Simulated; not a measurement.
## Computed properties of P₃N₅ (Imm2)

All numbers come from an electronic-structure code. Calculated for a static, non-magnetic cell.

Structure: an 8-atom cell of P₃N₅ started from a crystallographic database, at its r2SCAN minimum. The symmetry is Imm2 (No. 44, orthorhombic); conventional cell a = 2.616 Å, b = 12.933 Å, c = 4.432 Å, 9.37 Å³ an atom. P has 5 N at 1.71–1.74 Å; P has 4 N at 1.57–1.67 Å; N has 3 P at 1.67–1.74 Å; N has 2 P at 1.57 Å; N has 3 P at 1.71–1.74 Å.

```cif
data_structure
_symmetry_space_group_name_H-M 'Imm2'
_symmetry_Int_Tables_number 44
_cell_length_a 2.6155
_cell_length_b 12.9328
_cell_length_c 4.4324
_cell_angle_alpha 90.000
_cell_angle_beta 90.000
_cell_angle_gamma 90.000
_cell_volume 149.93
loop_
_atom_site_label
_atom_site_type_symbol
_atom_site_symmetry_multiplicity
_atom_site_Wyckoff_symbol
_atom_site_fract_x
_atom_site_fract_y
_atom_site_fract_z
_atom_site_occupancy
P1 P 4 d 0.00000 0.31765 0.54400 1
P2 P 2 a 0.00000 0.00000 0.69717 1
N1 N 4 d 0.50000 0.39614 0.42032 1
N2 N 2 b 0.50000 0.00000 0.50006 1
N3 N 4 d 0.00000 0.22492 0.27027 1
```

Relaxed lattice by functional, symmetry kept:
```json
{"functional": "PBE", "k mesh": "10×10×10", "a (Å)": "2.633", "b (Å)": "13.085", "c (Å)": "4.501", "volume (Å³/atom)": "9.69"}
{"functional": "r2SCAN", "k mesh": "10×10×10", "a (Å)": "2.616", "b (Å)": "12.933", "c (Å)": "4.432", "volume (Å³/atom)": "9.37"}
```

Gaps on the r2SCAN cell, each the least over its mesh and the special points:
```json
{"level": "r2SCAN", "k mesh": "12×12×12", "gap (eV)": "3.22", "kind": "indirect", "edges": "(0.417, -0.422, -0.417) → (-0.078, 0.466, 0.076)", "least direct gap (eV)": "3.91"}
{"level": "HSE06", "k mesh": "6×6×6", "gap (eV)": "4.13", "kind": "indirect", "edges": "(0.417, -0.422, -0.417) → (-0.078, 0.466, 0.076)", "least direct gap (eV)": "4.82"}
{"level": "PBE0", "k mesh": "6×6×6", "gap (eV)": "4.89", "kind": "indirect", "edges": "(0.417, -0.422, -0.417) → (-0.078, 0.466, 0.076)", "least direct gap (eV)": "5.58"}
```
Wave cutoffs: 420 eV, 500 eV (r2SCAN).
Points off the special ones are mesh points or PBE's searched band edges, reused at the other levels. PBE's own run along the path (2.72 eV) came before the search for the edges and missed one, so it isn't listed.

With HSE06 the valence top lies at k = (0.417, -0.422, -0.417) and the conduction bottom at k = (-0.078, 0.466, 0.076), 4.13 eV higher; the smallest vertical gap, at X, is 4.82 eV.

All these functionals give a gap of the same kind, indirect.

Coordinates of k points refer to the reciprocal vectors of the primitive cell of the runs.

Wall-clock times with 8 atoms in the input: PBE band structure, 23 s on 2 threads; r2SCAN single point, 44 s on 2 threads; r2SCAN relaxation, 2 min on 2 threads; PBE relaxation, 2.4 min on 2 threads; HSE06 single point, 4 min on one NVIDIA H100 GPU, with 2 threads; PBE0 single point, 4.4 min on one NVIDIA H100 GPU, with 2 threads. They ran on 2 threads of AMD EPYC 7R13 (Zen 3), plus one NVIDIA H100 GPU for 2 of the runs. This isn't a like-for-like benchmark. The hosts were shared, so the times are rough. The program was a development build.
